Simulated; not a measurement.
**ZrS under changes of volume**

One of the cells (18.088 Å³/atom); the others are scaled copies at fixed shape and fractional positions:

```
Zr S
1.0
     0.00000    2.62500    2.62500
     2.62500    0.00000    2.62500
     2.62500    2.62500    0.00000
Zr S
1 1
Direct
  0.00000 0.00000 0.00000
  0.50000 0.50000 0.50000
```

| Property | Result |
| --- | --- |
| Program | unnamed code |
| Functional | PBE |
| Potentials or basis | all-electron LAPW, scalar-relativistic |
| Cutoff | 229 eV (chosen from the basis error) |
| Basis error allowed | 0.0005 eV/atom |
| k mesh | 9 × 9 × 9 |
| Occupations | fermi-dirac, width 0.05 eV |
| Spin | no spin polarisation |

```csv
volume (Å³/atom),energy over the lowest point (meV/atom),pressure (GPa)
17.003,?,?
17.364,5.57,4.0
17.726,0.00,1.0
18.088,0.81,-1.6
18.450,7.34,-4.0
18.811,18.98,-6.1
19.173,35.18,-8.1
```

**Question.** What does the run at 17.003 Å³/atom give?

**Answer.** Energy over the lowest point 18.28 meV/atom; pressure 7.4 GPa.

Worked out: A Birch-Murnaghan fit of order 3 (a polynomial in V^(-2/3)) to the other rows has its minimum at 17.86 Å³/atom with B0 = V·E''(V) = 134 GPa and B' = 4.5. It gives 18.27 meV/atom at 17.003 Å³/atom, against the run's 18.28, and -dE/dV = 7.3 GPa, against 7.4.

Energies are extrapolated to zero smearing.

Timing: 7 timed runs behind this (PBE single point; inputs of 2 atoms) took 5.2 to 7.3 s of wall time each (median 6.2 s), on one thread of Intel Xeon Platinum 8375C (Ice Lake). Launch command: `dft run input.yaml --threads 1 --pin off --max-ram 2560MiB --backend cpu --events-out ev --progress --plain --runs-dir out`. The hosts were shared with other jobs. The program was a development build.
